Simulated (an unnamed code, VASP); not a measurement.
# Si53MoN72 (Mo_Si): VASP beside the unnamed code, part 2 of 2

Aim: how closely do two programs agree when they are given the same cell, functional and k mesh? Of the first pair: The structure shown is the start of the unnamed-code relaxation below; VASP solves that cell, so the two are compared at the walk's first step.

VASP 6.6.1 and the unnamed code.

So far: The starting structure; the unnamed code: relaxation, PBEsol.

### Step 3. VASP: single point, PBEsol, start cell, pair 1

Level of this step: PBEsol, spin-polarised from a ferromagnetic start; plane waves and PAW (Si, N, Mo_sv) (VASP).

The same cell, functional and mesh now go to VASP, with its own data sets.

Lines of VASP's logs that name or quote its potential files are left out.

INCAR reads:

```
SYSTEM = Si53MoN72
PREC = Accurate
ENCUT = 520
EDIFF = 1E-06
NELM = 200
ISMEAR = 0
SIGMA = 0.01
LREAL = Auto
ALGO = Normal
GGA = PS
NELECT = 584
NBANDS = 384
ISPIN = 2
MAGMOM = -0 0 -0 -0 -0 -0 -0 -0 -0 -0 -0 -0 0 -0 -0 -0 -0 -0 -0 -0 -0 0 0 0 -0 -0 0 0 -0 -0 0 -0 -0 -0 -0 -0 0 -0 -0 0 0 0 -0 -0 -0 -0 -0 0 -0 -0 -0 -0 -0 0.03 0 0.03 0.02 0.03 0.02 0.01 0.01 0.01 0.01 0 0.01 0.01 0.01 0.01 0.01 0.01 0.01 0.01 0.01 0.01 0.01 0 0.01 0.03 0 0.04 0.02 0.03 0.02 0.06 0.01 0.01 0.01 -0 0 0.01 0 0.01 0 0.01 0.01 0 0.01 0.01 0.01 -0 0 0.03 0 0.03 0.02 0.03 0.01 0.01 0.01 0.01 0.01 0 0.01 0.01 0.01 0.01 0.01 0.01 0.01 0.01 0.01 0.01 0.01 0 0.01 0.41
LASPH = .TRUE.
LMAXMIX = 4
LORBIT = 11
LWAVE = .FALSE.
LCHARG = .FALSE.
ISIF = 2
ISYM = 0
NUPDOWN = 2
GGA_COMPAT = .FALSE.
NCORE = 4
```

POSCAR reads:

```
Si53MoN72
1.0
   11.4366858822      6.6029736727      0.0000000000
  -11.4366858822      6.6029736727      0.0000000000
    0.0000000000      0.0000000000      8.7307673276
Si N Mo
53 72 1
Direct
    0.0152559311      0.8046881226      0.2513168565
    0.3546287110      0.4719956662      0.2541168395
[... 7 atom lines left out ...]
    0.1924972186      0.2159452701      0.2480903360
[... 3 atom lines left out ...]
    0.4576402634      0.3143107170      0.2511947596
[... 7 atom lines left out ...]
    0.5500204945      0.6879914082      0.4196269197
[... 1 atom line left out ...]
    0.1399304424      0.4500575226      0.4179806726
[... 2 atom lines left out ...]
    0.1921606404      0.2103158999      0.5787579499
    0.5295871111      0.8817391280      0.5790835800
[... 1 atom line left out ...]
    0.1222859710      0.6460676908      0.5874598197
    0.4494353090      0.3118925789      0.5844182772
[... 2 atom lines left out ...]
    0.6502640626      0.5300043113      0.4135216144
    0.9827614542      0.1968007228      0.4131044689
[... 1 atom line left out ...]
    0.3538764701      0.4771821213      0.9146972655
[... 2 atom lines left out ...]
    0.5483835085      0.6900050427      0.7472717752
[... 1 atom line left out ...]
    0.1434072488      0.4562456040      0.7468036606
[... 2 atom lines left out ...]
    0.1912806107      0.2129256049      0.9119571856
[... 3 atom lines left out ...]
    0.4562503913      0.3180614950      0.9179786494
[... 2 atom lines left out ...]
    0.6445649457      0.5227794028      0.7478705771
    0.9773765232      0.1900695976      0.7529219086
[... 1 atom line left out ...]
    0.3322562960      0.3300371216      0.2463383709
[... 4 atom lines left out ...]
    0.2111123304      0.4581122068      0.2475468557
[... 3 atom lines left out ...]
    0.4200282462      0.5469027634      0.0850068467
[... 5 atom lines left out ...]
    0.5401940273      0.7576521288      0.2487205212
[... 5 atom lines left out ...]
    0.5777686466      0.4503908367      0.2487248736
[... 2 atom lines left out ...]
    0.3333124517      0.3369663074      0.5848907442
[... 1 atom line left out ...]
    0.9972508465      0.3348286238      0.4156743461
[... 1 atom line left out ...]
    0.6634339604      0.6668139605      0.4138830946
    0.2102172908      0.4523991631      0.5827649288
[... 3 atom lines left out ...]
    0.4228364866      0.5496217297      0.4137904338
[... 1 atom line left out ...]
    0.1247706819      0.5791183884      0.4211478627
    0.4607563777      0.2456683684      0.4153800994
[... 1 atom line left out ...]
    0.2116675075      0.0913552060      0.5779935269
    0.5430156979      0.7534541086      0.5804447433
[... 1 atom line left out ...]
    0.1228664268      0.2088745597      0.4163937560
[... 3 atom lines left out ...]
    0.5749725336      0.4559737245      0.5821054220
[... 2 atom lines left out ...]
    0.3356413196      0.3317175430      0.9191374250
[... 1 atom line left out ...]
    0.9979062745      0.3310736833      0.7453191404
[... 1 atom line left out ...]
    0.6687082173      0.6706434807      0.7523776266
    0.2169583469      0.4578424657      0.9200333371
[... 3 atom lines left out ...]
    0.4203450791      0.5435586581      0.7529626840
[... 1 atom line left out ...]
    0.1251979152      0.5759910080      0.7546214156
    0.4599546143      0.2470800084      0.7491893616
[... 2 atom lines left out ...]
    0.5414244557      0.7548181805      0.9118773530
[... 1 atom line left out ...]
    0.1229830688      0.2093802131      0.7520088159
[... 3 atom lines left out ...]
    0.5733046227      0.4543129836      0.9163023936
[... 1 atom line left out ...]
    0.3519572519      0.4696301524      0.5803798005
```

KPOINTS reads:

```
Points of the shifted mesh
1
Reciprocal
 0.2500000000  0.2500000000  0.2500000000 1
```

The projector-augmented-wave data sets are Si, N and Mo_sv (PBE family, release 64).

The run is started by

```
> mpirun -np 16 vasp_std
```

Numbers of over 12 decimals in the logs are rounded to 6 here.

Output:

```text
[banner, memory and clock lines left out]
running   16 mpi-ranks, on    1 nodes
[...]
|                                                                             |
|               ----> ADVICE to this user running VASP <----                  |
|                                                                             |
|     You enforced a specific xc type in the INCAR file but a different       |
|     [... a line on the potential file left out ...]
|     I HOPE YOU KNOW WHAT YOU ARE DOING!                                     |
|                                                                             |

 LDA part: xc-table for (Slater+PW92), standard interpolation
 POSCAR, INCAR and KPOINTS ok, starting setup
[...]
entering main loop
       N       E                     dE             d eps       ncg     rms          rms(c)
DAV:   1     0.285631574379E+04    0.28563E+04   -0.29130E+05  1568   0.141E+03
DAV:   2    -0.957785413855E+03   -0.38141E+04   -0.36724E+04  1880   0.307E+02
DAV:   3    -0.122907355809E+04   -0.27129E+03   -0.26875E+03  1856   0.837E+01
DAV:   4    -0.123540507068E+04   -0.63315E+01   -0.63013E+01  1920   0.130E+01
DAV:   5    -0.123556797904E+04   -0.16291E+00   -0.16254E+00  1880   0.202E+00BRMIX: very serious problems
 the old and the new charge density differ
 old charge density:   586.00000 new  584.00000
    0.113E+02
DAV:   6    -0.109565398698E+04    0.13991E+03   -0.53117E+02  1800   0.325E+01    0.425E+01
DAV:   7    -0.109351488029E+04    0.21391E+01   -0.32940E+01  1888   0.907E+00    0.275E+01
DAV:   8    -0.109255409827E+04    0.96078E+00   -0.17449E+00  1816   0.269E+00    0.128E+01
DAV:   9    -0.109232986819E+04    0.22423E+00   -0.64617E-01  1864   0.152E+00    0.432E+00
[...]
DAV:  20    -0.109234669865E+04   -0.46271E-05   -0.11682E-05  1776   0.538E-03    0.602E-03
DAV:  21    -0.109234670007E+04   -0.14265E-05   -0.29165E-06  1264   0.298E-03    0.338E-03
DAV:  22    -0.109234670091E+04   -0.83871E-06   -0.11815E-06  1232   0.174E-03
   1 F= -.10923467E+04 E0= -.10923467E+04  d E =-.885923E-04  mag=     2.0000
```

Hardware: 16 MPI ranks of AMD EPYC 9R45 (Zen 5), shared host.

Parts of OUTCAR (step 3):

```text
 magnetization (x)
# of ion       s       p       d       tot
------------------------------------------
    1       -0.000  -0.001   0.000  -0.001
    2        0.007   0.009   0.000   0.016
    3       -0.000  -0.000   0.000  -0.000
    4       -0.000  -0.001   0.000  -0.001
    5       -0.000  -0.001   0.000  -0.001
    6       -0.000  -0.000   0.000  -0.000
[...]
124       -0.000   0.002   0.000   0.002
  125        0.000   0.001   0.000   0.001
  126        0.006   0.008   0.647   0.661
--------------------------------------------------
tot          0.057   0.831   0.647   1.536
```

The cell holds one magnetic atom, so no antiferromagnetic order fits into it.

### Step 4. Differences

Known differences besides the potentials themselves: VASP starts from the moments at which the unnamed code ended; fixed occupations in the unnamed code, narrow Gaussian smearing in VASP; the cutoff is 420 eV in the unnamed code and 520 eV in VASP (PREC = Accurate, projectors in real space); the unnamed code makes its cores anew for this functional, VASP keeps those of its PBE data sets. Total energies have different zeros and are not compared.

Forces on 9 of the 126 atoms, those with the largest forces and the largest differences (eV/Å; atoms numbered as in POSCAR):

```tsv
atom	unnamed code x, y, z	VASP x, y, z
Si23	-3.603, -0.456, 0.759	-3.621, -0.461, 0.756
Si37	1.700, -1.854, 3.199	1.710, -1.856, 3.213
N79	8.717, -7.196, -0.137	8.741, -7.219, -0.136
N82	-2.508, 1.413, 0.164	-2.539, 1.433, 0.165
N84	-3.816, -2.680, -0.184	-3.791, -2.660, -0.186
N88	0.204, 3.029, -3.928	0.206, 3.039, -3.917
N112	-0.229, 4.427, 2.540	-0.229, 4.444, 2.527
N117	-0.764, 0.572, 1.959	-0.784, 0.585, 1.985
Mo126	-4.198, 5.551, 0.636	-4.242, 5.568, 0.633
```

The forces differ by 11 meV/Å r.m.s., which is 0.8 % of the r.m.s. force of 1.385 eV/Å (both taken over all components). Moments aren't recorded for both runs of this pair, so they may hold unlike magnetic states. The cell carries a charge of +2 e against a uniform background, so its pressure also hangs on how the neutralising background is counted, and in a defect's cell a gap may be the spacing between its levels.

### Step 5. The unnamed code: relaxation, PBEsol

This run makes the geometry at which the two programs are then compared.

The structure compared here is the end of the unnamed-code relaxation.

This is the run of step 2 again, met here at its other cell.

### Step 6. VASP: single point, PBEsol, relaxed atoms in a fixed cell, pair 2

The same cell, functional and mesh now go to VASP, with its own data sets.

INCAR is that of step 3.

POSCAR reads:

```
Si53MoN72
1.0
   11.4366858800      6.6029736700      0.0000000000
  -11.4366858800      6.6029736700      0.0000000000
    0.0000000000      0.0000000000      8.7307673300
Si N Mo
53 72 1
Direct
    0.0191962821      0.8060835425      0.2490041434
    0.3507155710      0.4713885035      0.2424917769
[... 7 atom lines left out ...]
    0.1926770287      0.2116658886      0.2496604318
[... 3 atom lines left out ...]
    0.4545206779      0.3138535041      0.2493195610
[... 7 atom lines left out ...]
    0.5537130364      0.6939838815      0.4129200153
[... 1 atom line left out ...]
    0.1377724185      0.4539506334      0.4145379645
[... 2 atom lines left out ...]
    0.1879521547      0.2052982428      0.5828470988
    0.5258571991      0.8800509201      0.5830676239
[... 1 atom line left out ...]
    0.1196991495      0.6466026053      0.5831706191
    0.4570929416      0.3098275338      0.5828450147
[... 2 atom lines left out ...]
    0.6466375101      0.5277661266      0.4152323627
    0.9798681752      0.1929563643      0.4160305624
[... 1 atom line left out ...]
    0.3507189301      0.4713506504      0.9236335261
[... 2 atom lines left out ...]
    0.5537436253      0.6939750799      0.7530895306
[... 1 atom line left out ...]
    0.1377575813      0.4539719305      0.7517382863
[... 2 atom lines left out ...]
    0.1926781861      0.2116577325      0.9160852804
[... 3 atom lines left out ...]
    0.4544954003      0.3138442095      0.9164602854
[... 2 atom lines left out ...]
    0.6466402193      0.5278171977      0.7503201916
    0.9798754816      0.1929831614      0.7497633327
[... 1 atom line left out ...]
    0.3331068302      0.3328450886      0.2507370015
[... 4 atom lines left out ...]
    0.2125756179      0.4561776043      0.2494040787
[... 3 atom lines left out ...]
    0.4236255746      0.5485597822      0.0830459964
[... 5 atom lines left out ...]
    0.5469739613      0.7616906897      0.2477483706
[... 5 atom lines left out ...]
    0.5753795016      0.4541983877      0.2495228364
[... 2 atom lines left out ...]
    0.3318643881      0.3212150443      0.5830006677
[... 1 atom line left out ...]
    0.9992226328      0.3328627279      0.4160196111
[... 1 atom line left out ...]
    0.6692915214      0.6686594395      0.4165838804
    0.2113541967      0.4592848619      0.5831748736
[... 3 atom lines left out ...]
    0.4311331151      0.5533429931      0.3977420562
[... 1 atom line left out ...]
    0.1218960268      0.5763111664      0.4158964039
    0.4601741282      0.2431703681      0.4148326964
[... 1 atom line left out ...]
    0.2063968807      0.0848954943      0.5827768346
    0.5420352944      0.7561841714      0.5830269673
[... 1 atom line left out ...]
    0.1192682726      0.2093651254      0.4162057278
[... 3 atom lines left out ...]
    0.5686983166      0.4570820484      0.5828113128
[... 2 atom lines left out ...]
    0.3330914798      0.3328256257      0.9152629373
[... 1 atom line left out ...]
    0.9992606182      0.3328879449      0.7497199112
[... 1 atom line left out ...]
    0.6692915506      0.6686695225      0.7490481777
    0.2125787322      0.4562034439      0.9168566194
[... 3 atom lines left out ...]
    0.4311527565      0.5532786754      0.7683270163
[... 1 atom line left out ...]
    0.1218414954      0.5763246200      0.7505390322
    0.4601907358      0.2431996141      0.7509171734
[... 2 atom lines left out ...]
    0.5469411460      0.7616566332      0.9182852857
[... 1 atom line left out ...]
    0.1192592364      0.2093280129      0.7495389499
[... 3 atom lines left out ...]
    0.5753773618      0.4542294930      0.9161090114
[... 1 atom line left out ...]
    0.3661991364      0.4782202656      0.5830136359
```

KPOINTS is that of step 3.

The run is started by

```
> mpirun -np 16 vasp_std
```

Output:

```text
[banner, memory and clock lines left out]
running   16 mpi-ranks, on    1 nodes
[...]
[... a notice as in an earlier step ...]

 LDA part: xc-table for (Slater+PW92), standard interpolation
 POSCAR, INCAR and KPOINTS ok, starting setup
[...]
entering main loop
       N       E                     dE             d eps       ncg     rms          rms(c)
DAV:   1     0.284130249535E+04    0.28413E+04   -0.29116E+05  1568   0.141E+03
DAV:   2    -0.964433106459E+03   -0.38057E+04   -0.36618E+04  1880   0.307E+02
DAV:   3    -0.123605197572E+04   -0.27162E+03   -0.26917E+03  1856   0.839E+01
DAV:   4    -0.124238809624E+04   -0.63361E+01   -0.63076E+01  1928   0.130E+01
DAV:   5    -0.124254536428E+04   -0.15727E+00   -0.15695E+00  1896   0.200E+00BRMIX: very serious problems
 the old and the new charge density differ
 old charge density:   586.00000 new  584.00000
    0.978E+01
DAV:   6    -0.110342337224E+04    0.13912E+03   -0.53703E+02  1816   0.324E+01    0.406E+01
DAV:   7    -0.110168889111E+04    0.17345E+01   -0.42230E+01  1824   0.111E+01    0.262E+01
DAV:   8    -0.109993996975E+04    0.17489E+01   -0.32509E+00  1776   0.400E+00    0.125E+01
DAV:   9    -0.109969838645E+04    0.24158E+00   -0.90920E-01  1816   0.169E+00    0.437E+00
[...]
DAV:  19    -0.109965938631E+04   -0.28300E-04   -0.35790E-05  1728   0.896E-03    0.763E-03
DAV:  20    -0.109965939083E+04   -0.45127E-05   -0.78135E-06  1752   0.462E-03    0.524E-03
DAV:  21    -0.109965939144E+04   -0.61041E-06   -0.13494E-06  1152   0.209E-03
   1 F= -.10996594E+04 E0= -.10996594E+04  d E =-.624948E-06  mag=     2.0000
```

Hardware: 16 MPI ranks of AMD EPYC 9R45 (Zen 5), shared host.

OUTCAR, selected parts (step 6):

```text
 magnetization (x)
# of ion       s       p       d       tot
------------------------------------------
    1       -0.000  -0.001   0.000  -0.001
    2        0.003   0.007   0.000   0.010
    3       -0.000  -0.001   0.000  -0.001
    4       -0.000  -0.000   0.000  -0.001
    5       -0.000  -0.000   0.000  -0.001
    6       -0.000  -0.000   0.000  -0.001
[...]
124        0.000   0.004   0.000   0.004
  125        0.000   0.006   0.000   0.007
  126        0.007   0.007   0.710   0.724
--------------------------------------------------
tot          0.035   0.806   0.710   1.551
```

The run ends at a pressure of -0.86 GPa, with forces up to 0.018 eV/Å.

### Step 7. Side by side

What differs besides the data sets and the points named for the pairs above, as far as they apply: site moments are counted in spheres of each program's own size. Total energies have different zeros and are not compared.

Both answers:

```tsv
quantity	unnamed code	VASP	difference
total moment, fixed by the input (μB)	2.00	2.00	0.00
moment on Mo126 (μB)	0.41	0.72	-0.32
moment on N84 (μB)	0.06	0.06	0.00
```

The largest component of a force difference here is 19 meV/Å. The cell carries a charge of +2 e against a uniform background, so its pressure also hangs on how the neutralising background is counted, and in a defect's cell a gap may be the spacing between its levels. The total moments and the pattern agree; the site moments differ because the programs count them in spheres of different size.

### Step 8. Summary of results

- r.m.s. force difference (single point, PBEsol, start cell, pair 1): 0.81 % of the r.m.s. force
- difference in moment on Mo126 (single point, PBEsol, relaxed atoms in a fixed cell, pair 2): -0.32 μB

In words: The r.m.s. force difference is 0.81 % of the r.m.s. force (single point, PBEsol, start cell, pair 1), within the 3 % picked in this series as the mark of a large difference. How closely two codes agree says nothing of how well the functional describes the real material.

[Lines on the potential files, build, host, timing and source positions are cut from VASP's logs without a mark.]

[Logs are printed without paths, hosts, clocks, repeated set-up lines and the standing remarks that a program may print on its own settings, such as how far it seeks lower states.]

[Hosts, paths, dates, database ids (printed as entryN), source tags and the programs' standing remarks are cut or masked in the printed files.]

[VASP runs that did not converge can be left out without a line of their own.]
